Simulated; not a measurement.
**YbIn$_{5}$Rh, relaxation**

Input:

```yaml
crystal:
  lattice:
    - [4.56013528, 0.0, 0.0]
    - [0.0, 4.56013528, 0.0]
    - [0.0, 0.0, 7.38521213]
  atoms:
    - { symbol: In, position: [0.5, 0.5, 0.0] }
    - { symbol: Yb, position: [0.0, 0.0, 0.0] }
    - { symbol: Rh, position: [0.0, 0.0, 0.5] }
    - { symbol: In, position: [0.5, 0.0, 0.30078] }
    - { symbol: In, position: [0.0, 0.5, 0.30078] }
    - { symbol: In, position: [0.5, 0.0, 0.69922] }
    - { symbol: In, position: [0.0, 0.5, 0.69922] }
kpoints:
  mp_grid: { grid: [5, 5, 3], shift: [0, 0, 0] }
magnetization:
  spin_polarized: true
scf:
  occupations: { method: methfessel_paxton, width: 0.0839 }
  lower_state_search: "off"
hamiltonian:
  pseudopotentials: { kind: paw }
  xc: pbe
basis:
  ecutwfc: 420
  fft_grid_basis: typed
relax:
  max_steps: 80
  cell: { p_target: 0.0 }
  f_tol: 0.03
output:
  forces: true
  stress: true
  eigenvalues: true
  bader: true
  populations: true
  elf: true
  write_potential: true
  volumetric_format: npy
  dos:
    e_range: [-12, 8]
    de: 0.05
    projected: { site_lists: { In: [In], Rh: [Rh], Yb: [Yb] } }
checkpoint:
  read: saved_state
```

Launch command:

```bash
dft run input.yaml --threads 2 --pin off --max-ram 4096MiB --backend cpu --events-out ev --progress --plain --runs-dir out
```

Origin of the cell: a database entry, scaled a little.

The saved state is a converged single point of the same cell.

Steps («new basis» is an SCF on plane waves selected anew at the same cell):

| step | ΔF (meV/atom) | max force component (eV/Å) | P (GPa) | volume (Å³) | SCF iterations | step was |
| --- | --- | --- | --- | --- | --- | --- |
| 1 | 0.0 | 0.281 | 5.58 | 153.57 | 14 | accepted |
| 2 | -12.5 | 0.326 | -2.92 | 172.96 | 12 | accepted |
| 3 | -26.0 | 0.010 | -0.47 | 166.25 | 13 | accepted |
| 4 | -26.3 | 0.007 | 0.08 | 164.75 | 8 | accepted |
| 5 | -26.3 | 0.002 | 0.00 | 165.00 | 9 | accepted |
| 6 | -26.9 | 0.001 | -0.01 | 165.00 | 11 | new basis |

Step 1, with forces in eV/Å:

```xyz
7
Lattice="4.560 0.000 0.000 0.000 4.560 0.000 0.000 0.000 7.385" Properties=species:S:1:pos:R:3:forces:R:3 pbc="T T T" step=1
In    2.280    2.280    0.000    0.000    0.000    0.000
Yb    0.000    0.000    0.000    0.000    0.000    0.000
Rh    0.000    0.000    3.693    0.000    0.000    0.000
In    2.280    0.000    2.221    0.000    0.000   -0.281
In    0.000    2.280    2.221    0.000    0.000   -0.281
In    2.280    0.000    5.164    0.000    0.000    0.281
In    0.000    2.280    5.164    0.000    0.000    0.281
```

Step 2, with forces in eV/Å:

```xyz
7
Lattice="4.745 0.000 0.000 0.000 4.745 0.000 0.000 0.000 7.682" Properties=species:S:1:pos:R:3:forces:R:3 pbc="T T T" step=2
In    2.373    2.373    0.000    0.000    0.000    0.000
Yb    0.000    0.000    0.000    0.000    0.000    0.000
Rh    0.000    0.000    3.841    0.000    0.000    0.000
In    2.373    0.000    2.282    0.000    0.000    0.326
In    0.000    2.373    2.282    0.000    0.000    0.326
In    2.373    0.000    5.399    0.000    0.000   -0.326
In    0.000    2.373    5.399    0.000    0.000   -0.326
```

Step 3, with forces in eV/Å:

```xyz
7
Lattice="4.680 0.000 0.000 0.000 4.680 0.000 0.000 0.000 7.592" Properties=species:S:1:pos:R:3:forces:R:3 pbc="T T T" step=3
In    2.340    2.340    0.000    0.000    0.000    0.000
Yb    0.000    0.000    0.000    0.000    0.000    0.000
Rh    0.000    0.000    3.796    0.000    0.000    0.000
In    2.340    0.000    2.282    0.000    0.000    0.010
In    0.000    2.340    2.282    0.000    0.000    0.010
In    2.340    0.000    5.310    0.000    0.000   -0.010
In    0.000    2.340    5.310    0.000    0.000   -0.010
```

Step 6, with forces in eV/Å:

```xyz
7
Lattice="4.663 0.000 0.000 0.000 4.663 0.000 0.000 0.000 7.589" Properties=species:S:1:pos:R:3:forces:R:3 pbc="T T T" step=6
In    2.331    2.331    0.000    0.000    0.000    0.000
Yb    0.000    0.000    0.000    0.000    0.000    0.000
Rh    0.000    0.000    3.794    0.000    0.000    0.000
In    2.331    0.000    2.281    0.000    0.000   -0.001
In    0.000    2.331    2.281    0.000    0.000   -0.001
In    2.331    0.000    5.308    0.000    0.000    0.001
In    0.000    2.331    5.308    0.000    0.000    0.001
```

```
Free energy lowered by  : 26.9 meV/atom
Volume change           : 7.44 %
Final pressure          : -0.01 GPa
Relaxation steps listed : 6
```

Caveats: f shells without a U or exact exchange are poorly placed; no moments, though an odd count or open d shells may carry them; no spin-orbit coupling, though heavy elements are present; spin is on but no moment was typed; the relaxation held the start's symmetry, so the end may be a saddle point.

It ran for 56 s on 2 threads of Arm Neoverse V2, with other jobs on the host, peak memory 0.62 GiB, from a saved density.
